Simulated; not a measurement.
# Field gradients of BI3 from run to run

Cell of run 1: an entry of the Crystallography Open Database (COD), taken as it stands.

```cif
data_BI3
_symmetry_space_group_name_H-M 'P6_3/m'
_symmetry_Int_Tables_number 176
_cell_length_a 6.9909
_cell_length_b 6.9909
_cell_length_c 7.3642
_cell_angle_alpha 90.000
_cell_angle_beta 90.000
_cell_angle_gamma 120.000
loop_
_atom_site_label
_atom_site_type_symbol
_atom_site_symmetry_multiplicity
_atom_site_Wyckoff_symbol
_atom_site_fract_x
_atom_site_fract_y
_atom_site_fract_z
B B 2 c 0.3333 0.6667 0.2500
I I 6 h 0.0393 0.3570 0.2500
```

One atom of each set is listed.

Relaxed positions (PBE, cell held):

B (0.3333, 0.6667, 0.2500)
I (0.0398, 0.3536, 0.2500)

All runs are DFT with the program (plane waves and PAW, scalar-relativistic unless spin–orbit coupling is named, Γ-centred meshes, Fermi–Dirac smearing where given) in this cell.

Run 1: PBE, atoms as given; 420 eV, 5×5×4 k-points, smearing 0.02 eV.
Run 2: PBE, atoms relaxed; 420 eV, 5×5×4 k-points, smearing 0.02 eV.
Run 3: r2SCAN, at the relaxed atoms; 500 eV, 5×5×4 k-points, smearing 0.02 eV.
Run 4: PBE with spin–orbit coupling, at the relaxed atoms; 420 eV, 5×5×4 k-points, smearing 0.02 eV.
Run 5: LDA, at the relaxed atoms; 420 eV, 5×5×4 k-points, smearing 0.02 eV.

```csv
run,B V_zz (η),I V_zz (η)
1,2.00 (0.00),69.3 (0.51)
2,2.00 (0.00),70.4 (0.49)
3,2.15 (0.00),70.4 (0.47)
4,?,?
5,2.00 (0.00),68.9 (0.50)
```

V_zz in 10²¹ V/m².

Task: Estimate the row of run 4.

Result: B: 1.94 (0.00); I: 69.8 (0.48). It lies nearest to run 2, from whose tensors on these sites it differs by 0.65 at most (largest principal value of the difference, on I). Taken one at a time, the positions of the atoms (as given or relaxed) move the tensors on these sites by up to 2.03 (largest principal value of the change, on I), the functional (between the two that differ most) by 1.49 (I), spin–orbit coupling by 0.65 (I).

With these PAW files V_zz is typically within 2 to 3 % of all-electron values, but misses above 10 % occur on I. In run 5 the atoms aren't at the calculated equilibrium (largest force 0.27 eV/Å).

Cost: 5 timed runs behind this (inputs of 8 atoms) took 7.7 to 46 s of wall time each (median 12 s), on 4 threads of Intel Xeon Platinum 8488C (Sapphire Rapids). Launch command: `dft run input.yaml --threads 4 --pin off --max-ram 8192MiB --backend cpu --events-out ev --progress --plain --runs-dir out`. The hosts were shared, and the program was a development build.
